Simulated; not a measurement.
**Will it converge? Al**

We look at Al: an experimental structure (space group Fm-3m), with 1 atom per cell. Source: COD entry 9012955; the sample's temperature and pressure aren't taken into account, and it need not be the stable phase.

```
Al
1.0
     0.00000    2.02030    2.02030
     2.02030    0.00000    2.02030
     2.02030    2.02030    0.00000
Al
1
Direct
  0.00000 0.00000 0.00000
```

Numbers behind element symbols give the atom's place in this list.

Computed with DFT, r2SCAN, PAW, plane waves, scalar-relativistic in a development build ahead of 0.2.0.

* Plane-wave cutoff: 500 eV
* k-point mesh: 10×10×10 (Γ-centred)
* Occupations: Fermi–Dirac smearing, 0.05 eV
* Spin: off

The starting density is a sum of atomic densities corrected by a trained network, so it is already close to self-consistency.

Default run: converged in 6 iterations, with no gap on the k-mesh. The search for lower states is off, and runs that name a mixer don't switch to direct minimisation.

(1) Outcome with Broyden, β 0.3, preconditioner local Kerker (limit 80 iterations)?

(2) What happens with linear mixing, β 1.0, Kerker (limit 80 iterations)?

(3) Outcome with linear mixing, β 0.7, no preconditioner (limit 80 iterations)?

(4) Change to 0 bands beyond the filled ones (limit 80 iterations). Does it converge, and to what?

(5) What happens with direct minimisation with cold smearing?

(6) Rank these settings by the iterations they needed, fewest first.
A. Anderson, β 0.8, history 4, no preconditioner
B. Broyden, β 0.3, preconditioner local Kerker
C. Broyden, β 0.1, history 3, no preconditioner
D. linear mixing, β 0.7, no preconditioner

Results:

(1) Converged in 8 iterations: the same free energy.

(2) Converged in 7 iterations: the same free energy.

(3) Converged in 6 iterations: the same free energy.

(4) Input refused. inconsistent input (scf.n_extra_bands, scf.occupations.method): n_bands = 2 leaves no empty band above the 2 bands per channel that the deck's 3 electrons occupy, and the occupations search for the Fermi level (a smearing at a finite width, or tetrahedra): [...]

(5) Converged in 5 iterations: free energy shifted by +2.8 meV/atom, zero-width estimate shifted by +0.4 meV/atom, pressure -3.7 GPa against -3.5.

(6) A (4), D (6), C (7), B (8).

Time and hardware: 7 of the runs behind this needed 0.57 to 1.1 s of wall time each (median 0.76 s), on 2 threads of Intel Xeon Platinum 8488C (Sapphire Rapids). Launch command: `dft run input.yaml --threads 2 --pin off --max-ram 5120MiB --backend cpu --events-out ev --progress --plain --runs-dir out`. The hosts were shared with other jobs.
